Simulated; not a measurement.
# LiPd: equation of state with PBE

Crystal: LiPd.

```xyz
2
Lattice="2.7673 0.0000 0.0000 -1.3837 2.3966 0.0000 0.0000 0.0000 4.1306" Properties=species:S:1:pos:R:3 pbc="T T T"
Pd    0.0000    1.5977    2.0653
Li    0.0000    0.0000    0.0000
```

```json
{
 "Program": "unnamed code",
 "Task": "equation of state",
 "Functional": "PBE",
 "Potentials or basis": "all-electron LAPW, scalar-relativistic",
 "Basis error allowed": "0.0005 eV/atom",
 "k mesh": "11 × 11 × 7",
 "Occupations": "fermi-dirac, width 0.05 eV",
 "Spin": "no spin polarisation"
}
```

The equilibrium volume is 14.10 Å³/atom and the bulk modulus at fixed shape and positions is 82 GPa. The pressure derivative of the bulk modulus is 4.9.

Energy against volume, from the lowest point:
```
volume (Å³/atom)  energy (meV/atom)
          12.875              32.38
          13.149              18.61
          13.423               8.91
          13.697               2.84
          13.971               0.00
          14.245               0.04
          14.519               2.65
```

All runs of the series together: 2.7 min on 1 thread of Arm Neoverse V2, with other jobs on the host.

Caveat: the cell was scaled at fixed shape and fractional positions, which overstates the stiffness of a crystal with free parameters, most of all of layers and chains.
